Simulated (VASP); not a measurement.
TlCl under changes of volume

One of the cells (28.743 Å³/atom); the others are scaled copies at fixed shape and fractional positions:

```
Tl Cl
1.0
     3.85939    0.00000    0.00000
     0.00000    3.85939    0.00000
     0.00000    0.00000    3.85939
Tl Cl
1 1
Direct
  0.00000 0.00000 0.00000
  0.50000 0.50000 0.50000
```

- Program: VASP 6.6.1
- Functional: PBE
- Potentials or basis: VASP PAW PBE potentials, release 64 (Tl_d, Cl)
- Cutoff: 520 eV
- k mesh: 7 × 7 × 7
- Occupations: fermi-dirac, width 0.05 eV
- Spin: no spin polarisation

| volume (Å³/atom) | energy over the lowest point (meV/atom) | pressure (GPa) | gap on the mesh (eV) |
| --- | --- | --- | --- |
| 26.488 | ? | ? | ? |
| 27.052 | 18.83 | 2.5 | 2.49 |
| 27.615 | 11.04 | 1.8 | 2.52 |
| 28.743 | 1.95 | 0.7 | 2.57 |
| 29.306 | 0.18 | 0.2 | 2.59 |
| 29.870 | 0.00 | -0.2 | 2.62 |

**Question.** What does the run at 26.488 Å³/atom give?

**Answer.** Energy over the lowest point 29.16 meV/atom; pressure 3.2 GPa; gap on the mesh 2.46 eV.

Worked out: A Birch-Murnaghan fit of order 3 (a polynomial in V^(-2/3)) to the other rows has its minimum at 29.66 Å³/atom with B0 = V·E''(V) = 22 GPa and B' = 5.2. It gives 29.17 meV/atom at 26.488 Å³/atom, against the run's 29.16, and -dE/dV = 3.3 GPa, against 3.2. A straight line through the other rows of the gap, of slope 1.28 eV per unit of ln V (its deformation potential), extrapolates to 2.46 eV, against the run's 2.46.

Energies are extrapolated to zero smearing.

Caveats: spin-orbit coupling is left out, which as a rule narrows the gap of such compounds by several tenths of an eV; an odd mesh through Γ misses points on the zone boundary, where band edges often lie.

Cost: 5 timed runs behind this (PBE equation of state; inputs of 2 atoms) took 8.3 to 10 s of wall time each (median 10 s), on one MPI rank of AMD EPYC 9R45 (Zen 5). Launch command: `mpirun -np 1 vasp_std > vasp.out`. The hosts were shared with other jobs.
